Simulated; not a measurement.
# Two inputs for PH3O4

Cell: a Materials Project structure (computed, not necessarily an observed phase).

```cif
data_PH3O4
_symmetry_space_group_name_H-M 'P2_1/c'
_symmetry_Int_Tables_number 14
_cell_length_a 5.7479
_cell_length_b 4.7322
_cell_length_c 11.4946
_cell_angle_alpha 90.000
_cell_angle_beta 95.802
_cell_angle_gamma 90.000
loop_
_atom_site_label
_atom_site_type_symbol
_atom_site_symmetry_multiplicity
_atom_site_Wyckoff_symbol
_atom_site_fract_x
_atom_site_fract_y
_atom_site_fract_z
H1 H 4 e 0.5158 0.8651 0.3232
H5 H 4 e 0.1348 0.0075 0.3289
H9 H 4 e 0.7243 0.5757 0.4522
P P 4 e 0.7914 0.1886 0.3609
O17 O 4 e 0.7171 0.3219 0.2443
O21 O 4 e 0.6715 0.8973 0.3732
O25 O 4 e 0.0573 0.1413 0.3820
O29 O 4 e 0.7274 0.3701 0.4655
```

One atom of each set is listed.

Reference run. All values are calculated (DFT, PBE, plane waves and PAW, scalar-relativistic, 420 eV cutoff, Γ-centred 4×5×2 k-points, Fermi–Dirac smearing 0.02 eV), not measured.

Task: The input is changed as follows: `kpoints.mp_grid.shift`: not typed → [0.5, 0.5, 0.5]. What happens to V_zz (10²¹ V/m²) and η?

Result: 

```csv
site,V_zz reference,η reference,V_zz changed,η changed
H1,2.18,0.12,2.18,0.12
H5,2.47,0.13,2.47,0.13
H9,3.46,0.08,3.47,0.08
P,-1.42,0.79,-1.42,0.79
O17,8.64,0.45,8.64,0.45
O21,11.11,0.84,11.11,0.84
O25,11.61,0.66,11.61,0.66
O29,12.62,0.71,12.62,0.71
```

No V_zz moves by more than 0.01. SCF iterations: 8 and 7.

On the reference run: At this cell the PBE pressure is 6 GPa, so with PBE the cell would grow if it were relaxed. The entry's cell may itself be off. The largest force is 0.8 eV/Å, so the atoms aren't at the calculated equilibrium and relaxing them would move these values.

Run times: of two timed runs behind this (inputs of 32 atoms), the shorter took 39 s of wall time and the longer 65 s, on one thread of Arm Neoverse V2. Launch command: `dft run input.yaml --threads 1 --pin off --max-ram 2560MiB --backend cpu --events-out ev --progress --plain --runs-dir out`. The hosts were shared, so the times are rough. The program was a development build.
